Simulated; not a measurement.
**Sr2NiWO6 (I4/m): magnetic orders compared**

An exercise on one series of results from a longer session: the logs are not shown, and one member is left open.

Program: an electronic-structure code. Level of theory: DFT PBE+U (U_eff = 6.2 eV on Ni 3d), scalar-relativistic, plane waves, PAW. These are calculated values, not measurements.

1 further run of the same task is left out (it didn't finish).

## The structure to begin with

The structure is tetragonal, space group I4/m (No. 87). Conventional cell: a = 5.611 Å, b = 5.611 Å, c = 8.061 Å, α = 90.00°, β = 90.00°, γ = 90.00°. Sr (site symmetry -4) has 8 O at 2.60 to 2.81 Å as nearest neighbours. Ni (site symmetry 4/m) has 6 O at 2.09 to 2.10 Å as nearest neighbours. W (site symmetry 4/m) is surrounded by 6 O at 1.93 Å. Around O (site symmetry m) lie 1 W at 1.93 Å and 1 Ni at 2.09 Å and 2 Sr at 2.60 Å. Around O (site symmetry 4) lie 1 W at 1.93 Å and 1 Ni at 2.10 Å.

Coordinates:

```xyz
10
Lattice="-2.8056 2.8056 4.0305 2.8056 -2.8056 4.0305 2.8056 2.8056 -4.0305" Properties=species:S:1:pos:R:3 pbc="T T T"
Sr    0.0000    2.8056    2.0152
Sr    2.8056    0.0000    2.0152
Ni    0.0000    0.0000    0.0000
W     0.0000    0.0000    4.0305
O     1.6983    1.2240    0.0000
O     1.5816   -1.1073    4.0305
O     1.1073    1.5816    4.0305
O     1.2240    3.9128    0.0000
O     0.0000    0.0000    2.0972
O     0.0000    0.0000    5.9638
```

An earlier run at PBE+U (U_eff = 6.2 eV on Ni 3d) left this cell at 12.690 Å³/atom and 0.01 GPa (4×4×4 mesh).

The first run:

The input, input.yaml:

```yaml
crystal:
  lattice:
    - [2.8055709223, -2.8055709223, -4.0304969546]
    - [2.8055709223, 2.8055709223, -4.0304969546]
    - [5.6111418446, 0.0, 8.0609939092]
  atoms:
    - { symbol: Sr, position: [-0.625, 0.375, 0.125] }
    - { symbol: Sr, position: [0.125, 0.125, 0.375] }
    - { symbol: Ni, position: [0.0, 0.0, 0.0], spin: 2.0 }
    - { symbol: W, position: [-0.25, -0.25, 0.25] }
    - { symbol: O, position: [-0.0668011396, 0.3694657451, 0.1513323028] }
    - { symbol: O, position: [0.0882686733, -0.3064021157, 0.3909332788] }
    - { symbol: O, position: [-0.4331988604, 0.1305342549, 0.3486676972] }
    - { symbol: O, position: [-0.5882686733, 0.8064021157, 0.1090667212] }
    - { symbol: O, position: [-0.1300801618, -0.1300801618, 0.1300801618] }
    - { symbol: O, position: [-0.3699198382, -0.3699198382, 0.3699198382] }
    - { symbol: Sr, position: [-0.125, 0.875, 0.625] }
    - { symbol: Sr, position: [0.625, 0.625, 0.875] }
    - { symbol: Ni, position: [0.5, 0.5, 0.5], spin: -2.0 }
    - { symbol: W, position: [0.25, 0.25, 0.75] }
    - { symbol: O, position: [0.4331988604, 0.8694657451, 0.6513323028] }
    - { symbol: O, position: [0.5882686733, 0.1935978843, 0.8909332788] }
    - { symbol: O, position: [0.0668011396, 0.6305342549, 0.8486676972] }
    - { symbol: O, position: [-0.0882686733, 1.3064021157, 0.6090667212] }
    - { symbol: O, position: [0.3699198382, 0.3699198382, 0.6300801618] }
    - { symbol: O, position: [0.1300801618, 0.1300801618, 0.8699198382] }
basis:
  ecutwfc: 420
  ecutrho_ratio: 4
kpoints:
  mp_grid: { grid: [3, 3, 2] }
hamiltonian:
  xc: pbe
  hubbard: { sites: [{ species: Ni, l: d, u_eff: 6.2 }] }
scf:
  occupations: { method: gaussian, width: 0.05 }
output:
  forces: true
  stress: true
  eigenvalues: true
  populations: true
  hubbard: { sites: [{ species: Ni, l: d }] }
magnetization:
  spin_polarized: true
```

Command:

```console
$ dft run input.yaml --threads 8 --pin off --max-ram 22528MiB --backend cpu --events-out ev --progress --plain --runs-dir out
```

Among the steps run: Coarse mesh, to find the state of the open shells; Antiferromagnetic, propagation vector (1/2, 0, 1/2); Antiferromagnetic, propagation vector (1, 1, 1); Antiferromagnetic, propagation vector (1/2, 1/2, 0).

One of the session's tables, all rows but one given; the rest of the session is left out.

It belongs to the step «The orders side by side». 

```
                                              order  above the lowest (meV/atom)  gap on the mesh (eV)
                                      ferromagnetic                          1.0                  2.95
antiferromagnetic, propagation vector (1/2, 0, 1/2)                          0.0                  3.28
    antiferromagnetic, propagation vector (1, 1, 1)                            ?                     ?
antiferromagnetic, propagation vector (1/2, 1/2, 0)                          1.1                  3.10
```

**Question.** Estimate the row for antiferromagnetic, propagation vector (1, 1, 1).

As computed: above the lowest (meV/atom): 1.1; gap on the mesh (eV): 3.00.

Caveats from the session: Only these orders were tried, at zero temperature; the one found in experiment may not be among them. Warnings in the runs' records: stability check not made.

Wall times, where recorded: PBE+U fixed-volume relaxation (10 atoms), 9.6 s; PBE+U single point (6 runs, 20 atoms), 8.8 to 25 s each; PBE+U cell relaxation (20 atoms), 42 s. They ran on 8 threads of Arm Neoverse V2. This isn't a like-for-like benchmark. The hosts were shared with other jobs. The program was a development build.
